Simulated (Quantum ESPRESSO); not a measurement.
# MgSe (P1) in Quantum ESPRESSO: convergence with density cutoff

Aim: find how far density cutoff must go before the results for MgSe settle, at PBE. This setting moves, with any that are tied to it; all else stays.

Everything below comes from runs of Quantum ESPRESSO 7.5. Logs are shortened: lines on timing, memory, paths and dates and some standing lists are left out, and cuts for length are marked.

## Step 1: The cell of the first run

The typed cell holds 2 atoms: a = 3.854 Å, b = 3.854 Å, c = 3.854 Å, α = 60.00°, β = 60.00°, γ = 60.00°.

The cell isn't the ideal one: atoms moved at random, drawn with an rms of 0.15 Å.

## Step 2: With density cutoff 180 Ry

The input, pw.in:

```
&CONTROL
  calculation = 'scf'
  prefix = 'pwscf'
  outdir = './tmp'
  pseudo_dir = './pseudo'
  tprnfor = .true.
  tstress = .true.
  disk_io = 'nowf'
/
&SYSTEM
  ibrav = 0
  nat = 2
  ntyp = 2
  ecutwfc = 45
  ecutrho = 180
  nbnd = 14
  occupations = 'smearing'
  smearing = 'mp'
  degauss = 0.00367493
/
&ELECTRONS
  conv_thr = 4d-10
  electron_maxstep = 120
  mixing_beta = 0.5
/
ATOMIC_SPECIES
Se    78.9710 se_pbe_v1.uspp.F.UPF
Mg    24.3050 mg_pbe_v1.4.uspp.F.UPF
CELL_PARAMETERS angstrom
   0.0000000000    2.7255000000    2.7255000000
   2.7255000000    0.0000000000    2.7255000000
   2.7255000000    2.7255000000    0.0000000000
ATOMIC_POSITIONS crystal
Se     0.4944290000    0.5140240000    0.4876500000
Mg     0.0221640000    0.0164550000   -0.0153140000
K_POINTS automatic
8 8 8 0 0 0
```

Potentials or basis: GBRV 1.5 PBE.

Launch:

```
OMP_NUM_THREADS=1 pw.x -in pw.in > pw.out
```

Run time: 56 s. Hardware: 1 thread of Arm Neoverse V2, shared host; peak memory 0.17 GiB.

Results:

* Free energy: -2300.8133 eV
* Pressure: 2.3 GPa
* Largest force: 0.271 eV/Å
* Band gap on the k mesh: 1.82 eV, indirect (least direct gap 2.60 eV)

## Step 3: With density cutoff 225 Ry

pw.in: that of step 2 with these lines changed.

```diff
@@ -14,3 +14,3 @@
   ecutwfc = 45
-  ecutrho = 180
+  ecutrho = 225
   nbnd = 14
```

Potentials or basis: GBRV 1.5 PBE.

Launch:

```
OMP_NUM_THREADS=1 pw.x -in pw.in > pw.out
```

Run time: 57 s. Hardware: 1 thread of Arm Neoverse V2, shared host; peak memory 0.16 GiB.

What came out:

| Quantity | Value |
| --- | --- |
| Free energy | -2300.8135 eV |
| Pressure | 2.3 GPa |
| Largest force | 0.271 eV/Å |
| Band gap on the k mesh | 1.82 eV, indirect (least direct gap 2.60 eV) |

## Step 4: With density cutoff 270 Ry

pw.in: that of step 3 with these lines changed.

```diff
@@ -14,3 +14,3 @@
   ecutwfc = 45
-  ecutrho = 225
+  ecutrho = 270
   nbnd = 14
```

Launch:

```
OMP_NUM_THREADS=1 pw.x -in pw.in > pw.out
```

Run time: 58 s. Hardware: 1 thread of Arm Neoverse V2, shared host; peak memory 0.18 GiB.

Results:

```yaml
Free_energy: -2300.8135 eV
Pressure: 2.3 GPa
Largest_force: 0.271 eV/Å
Band_gap_on_the_k_mesh: 1.82 eV, indirect (least direct gap 2.60 eV)
```

## Step 5: With density cutoff 315 Ry

pw.in: that of step 4 with these lines changed.

```diff
@@ -14,3 +14,3 @@
   ecutwfc = 45
-  ecutrho = 270
+  ecutrho = 315
   nbnd = 14
```

Launch:

```
OMP_NUM_THREADS=1 pw.x -in pw.in > pw.out
```

It took 59 s on 1 thread of Arm Neoverse V2, shared host; peak memory 0.2 GiB.

What came out:

* Free energy: -2300.8136 eV
* Pressure: 2.3 GPa
* Largest force: 0.271 eV/Å
* Band gap on the k mesh: 1.82 eV, indirect (least direct gap 2.60 eV)

## Step 6: With density cutoff 360 Ry

pw.in: that of step 5 with these lines changed.

```diff
@@ -14,3 +14,3 @@
   ecutwfc = 45
-  ecutrho = 315
+  ecutrho = 360
   nbnd = 14
```

Potentials or basis: GBRV 1.5 PBE.

Launch:

```
OMP_NUM_THREADS=1 pw.x -in pw.in > pw.out
```

Run time: 60 s. Hardware: 1 thread of Arm Neoverse V2, shared host; peak memory 0.22 GiB.

Results (log left out):

```
Free energy            : -2300.8135 eV
Pressure               : 2.3 GPa
Largest force          : 0.271 eV/Å
Band gap on the k mesh : 1.82 eV, indirect (least direct gap 2.60 eV)
```

## Step 7: With density cutoff 450 Ry

pw.in: that of step 6 with these lines changed.

```diff
@@ -14,3 +14,3 @@
   ecutwfc = 45
-  ecutrho = 360
+  ecutrho = 450
   nbnd = 14
```

Launch:

```
OMP_NUM_THREADS=1 pw.x -in pw.in > pw.out
```

Wall time 62 s (1 thread of Arm Neoverse V2, shared host); peak memory 0.27 GiB.

Results (log left out):

| Property | Result |
| --- | --- |
| Free energy | -2300.8135 eV |
| Pressure | 2.3 GPa |
| Largest force | 0.271 eV/Å |
| Band gap on the k mesh | 1.82 eV, indirect (least direct gap 2.60 eV) |

## Step 8: With density cutoff 540 Ry

pw.in: that of step 7 with these lines changed.

```diff
@@ -14,3 +14,3 @@
   ecutwfc = 45
-  ecutrho = 450
+  ecutrho = 540
   nbnd = 14
```

Launch:

```
OMP_NUM_THREADS=1 pw.x -in pw.in > pw.out
```

Wall time 64 s (1 thread of Arm Neoverse V2, shared host); peak memory 0.32 GiB.

It converged, with:

```yaml
Free_energy: -2300.8135 eV
Pressure: 2.3 GPa
Largest_force: 0.271 eV/Å
Band_gap_on_the_k_mesh: 1.82 eV, indirect (least direct gap 2.60 eV)
```

## Step 9: With density cutoff 720 Ry

pw.in: that of step 8 with these lines changed.

```diff
@@ -14,3 +14,3 @@
   ecutwfc = 45
-  ecutrho = 540
+  ecutrho = 720
   nbnd = 14
```

Potentials or basis: GBRV 1.5 PBE.

Launch:

```
OMP_NUM_THREADS=1 pw.x -in pw.in > pw.out
```

pw.out:

```text
This program is part of the open-source Quantum ESPRESSO suite
     for quantum simulation of materials; please cite
[... 6 lines left out ...]
     --------------------
     sticks:   dense  smooth     PW     G-vecs:    dense   smooth      PW
     Sum        2635     661    199                89115    11113    1917

     Using Slab Decomposition

     bravais-lattice index     =            0
     lattice parameter (alat)  =       7.2838  a.u.
     unit-cell volume          =     273.2531 (a.u.)^3
     number of atoms/cell      =            2
     number of atomic types    =            2
     number of electrons       =        16.00
     number of Kohn-Sham states=           14
     kinetic-energy cutoff     =      45.0000  Ry
     charge density cutoff     =     720.0000  Ry
     scf convergence threshold =      4.0E-10
     mixing beta               =       0.5000
     number of iterations used =            8  plain     mixing
     Exchange-correlation=  SLA  PW   PBX  PBC
                           (   1   4   3   4   0   0   0)

     celldm(1)=   7.283834  celldm(2)=   0.000000  celldm(3)=   0.000000
     celldm(4)=   0.000000  celldm(5)=   0.000000  celldm(6)=   0.000000

     crystal axes: (cart. coord. in units of alat)
               a(1) = (   0.000000   0.707107   0.707107 )
               a(2) = (   0.707107   0.000000   0.707107 )
               a(3) = (   0.707107   0.707107   0.000000 )

     reciprocal axes: (cart. coord. in units 2 pi/alat)
               b(1) = ( -0.707107  0.707107  0.707107 )
               b(2) = (  0.707107 -0.707107  0.707107 )
               b(3) = (  0.707107  0.707107 -0.707107 )

     PseudoPot. # 1 for Se read from file:
     se_pbe_v1.uspp.F.UPF
     Pseudo is Ultrasoft + core correction, Zval =  6.0
     Generated by new atomic code, or converted to UPF format
     Using radial grid of  877 points,  6 beta functions with:
                l(1) =   0
                l(2) =   0
                l(3) =   1
                l(4) =   1
                l(5) =   2
                l(6) =   2
     Q(r) pseudized with  8 coefficients,  rinner =    1.300   1.300   1.300
                                                       1.300   1.300

     PseudoPot. # 2 for Mg read from file:
     mg_pbe_v1.4.uspp.F.UPF
     Pseudo is Ultrasoft, Zval = 10.0
     Generated by new atomic code, or converted to UPF format
     Using radial grid of  821 points,  7 beta functions with:
                l(1) =   0
                l(2) =   0
                l(3) =   0
                l(4) =   1
                l(5) =   1
                l(6) =   2
                l(7) =   2
     Q(r) pseudized with  8 coefficients,  rinner =    1.200   1.200   1.200
                                                       1.200   1.200

     atomic species   valence    mass     pseudopotential
     Se                6.00    78.97100     Se( 1.00)
     Mg               10.00    24.30500     Mg( 1.00)

     No symmetry found

   Cartesian axes

     site n.     atom                  positions (alat units)
         1        Se     tau(   1) = (   0.7082905   0.6944347   0.7130840  )
         2        Mg     tau(   2) = (   0.0008068   0.0048437   0.0273078  )

     number of k points=   260  Methfessel-Paxton smearing, width (Ry)=  0.0037

     Number of k-points >= 100: set verbosity='high' to print them.

     Dense  grid:    89115 G-vectors     FFT dimensions: (  64,  64,  64)

     Smooth grid:    11113 G-vectors     FFT dimensions: (  32,  32,  32)

     Initial potential from superposition of free atoms

     starting charge      15.6997, renormalised to      16.0000
     Starting wfcs are    9 randomized atomic wfcs +    5 random wfcs

     Self-consistent Calculation

     iteration #  1     ecut=    45.00 Ry     beta= 0.50
     Davidson diagonalization with overlap
     ethr =  1.00E-02,  avg # of iterations =  6.5

     Threshold (ethr) on eigenvalues was too large:
     Diagonalizing with lowered threshold

     Davidson diagonalization with overlap
     ethr =  9.29E-04,  avg # of iterations =  1.1

     total energy              =    -169.08518469 Ry
     estimated scf accuracy    <       0.14887748 Ry

     iteration #  2     ecut=    45.00 Ry     beta= 0.50
     Davidson diagonalization with overlap
     ethr =  9.30E-04,  avg # of iterations =  1.9

     total energy              =    -169.10627852 Ry
     estimated scf accuracy    <       0.00759988 Ry

     iteration #  3     ecut=    45.00 Ry     beta= 0.50
     Davidson diagonalization with overlap
     ethr =  4.75E-05,  avg # of iterations =  3.4

     total energy              =    -169.10654244 Ry
     estimated scf accuracy    <       0.00110474 Ry

     iteration #  4     ecut=    45.00 Ry     beta= 0.50
     Davidson diagonalization with overlap
     ethr =  6.90E-06,  avg # of iterations =  3.1

     total energy              =    -169.10664776 Ry
     estimated scf accuracy    <       0.00002401 Ry

     iteration #  5     ecut=    45.00 Ry     beta= 0.50
     Davidson diagonalization with overlap
     ethr =  1.50E-07,  avg # of iterations =  4.5

     total energy              =    -169.10666920 Ry
     estimated scf accuracy    <       0.00000159 Ry

     iteration #  6     ecut=    45.00 Ry     beta= 0.50
     Davidson diagonalization with overlap
     ethr =  9.97E-09,  avg # of iterations =  2.7

     total energy              =    -169.10667135 Ry
     estimated scf accuracy    <       0.00000013 Ry

     iteration #  7     ecut=    45.00 Ry     beta= 0.50
     Davidson diagonalization with overlap
     ethr =  8.22E-10,  avg # of iterations =  2.7

     total energy              =    -169.10667181 Ry
     estimated scf accuracy    <          2.1E-09 Ry

     iteration #  8     ecut=    45.00 Ry     beta= 0.50
     Davidson diagonalization with overlap
     ethr =  1.32E-11,  avg # of iterations =  4.7

     total energy              =    -169.10667192 Ry
     estimated scf accuracy    <          4.3E-10 Ry

     iteration #  9     ecut=    45.00 Ry     beta= 0.50
     Davidson diagonalization with overlap
     ethr =  2.70E-12,  avg # of iterations =  2.1

     End of self-consistent calculation

     Number of k-points >= 100: set verbosity='high' to print the bands.

     the Fermi energy is     6.9704 ev

!    total energy              =    -169.10667196 Ry
     estimated scf accuracy    <          2.2E-11 Ry
     smearing contrib. (-TS)   =       0.00000000 Ry
     internal energy E=F+TS    =    -169.10667196 Ry

     The total energy is F=E-TS. E is the sum of the following terms:
     one-electron contribution =    -101.67845794 Ry
     hartree contribution      =      52.51049450 Ry
     xc contribution           =     -46.74832822 Ry
     ewald contribution        =     -73.19038030 Ry

     convergence has been achieved in   9 iterations

     Forces acting on atoms (cartesian axes, Ry/au):

     atom    1 type  1   force =    -0.00013691    0.00661023    0.00819955
     atom    2 type  2   force =     0.00013691   -0.00661023   -0.00819955

     Total force =     0.014896     Total SCF correction =     0.000009

     Computing stress (Cartesian axis) and pressure

          total   stress  (Ry/bohr**3)                   (kbar)     P=       23.11
   0.00013151   0.00000008   0.00000010           19.35        0.01        0.01
   0.00000008   0.00016236  -0.00000468            0.01       23.88       -0.69
   0.00000010  -0.00000468   0.00017739            0.01       -0.69       26.10

=------------------------------------------------------------------------------=
   JOB DONE.
=------------------------------------------------------------------------------=
```

Wall time 71 s (1 thread of Arm Neoverse V2, shared host); peak memory 0.44 GiB.

Results:

| Quantity | Value |
| --- | --- |
| Free energy | -2300.8135 eV |
| Pressure | 2.3 GPa |
| Largest force | 0.271 eV/Å |
| Band gap on the k mesh | 1.82 eV, indirect (least direct gap 2.60 eV) |

## Step 10: Result

```tsv
density cutoff	energy less the tightest run, at zero smearing (meV/atom)	SCF cycles	CPU time (s)	peak memory (GiB)
180 Ry	0.09	9	56	0.17
225 Ry	0.01	9	57	0.16
270 Ry	-0.02	9	58	0.18
315 Ry	-0.07	9	59	0.2
360 Ry	-0.02	9	59	0.22
450 Ry	0.00	9	62	0.27
540 Ry	0.00	9	64	0.32
720 Ry	0.00	9	71	0.44
```

Against the tightest run, the energy stays within 1 meV/atom from 180 Ry on. The tightest run that finished is the yardstick and may itself not be fully converged.

Caveats: this smearing can shift energies of a crystal with a gap.
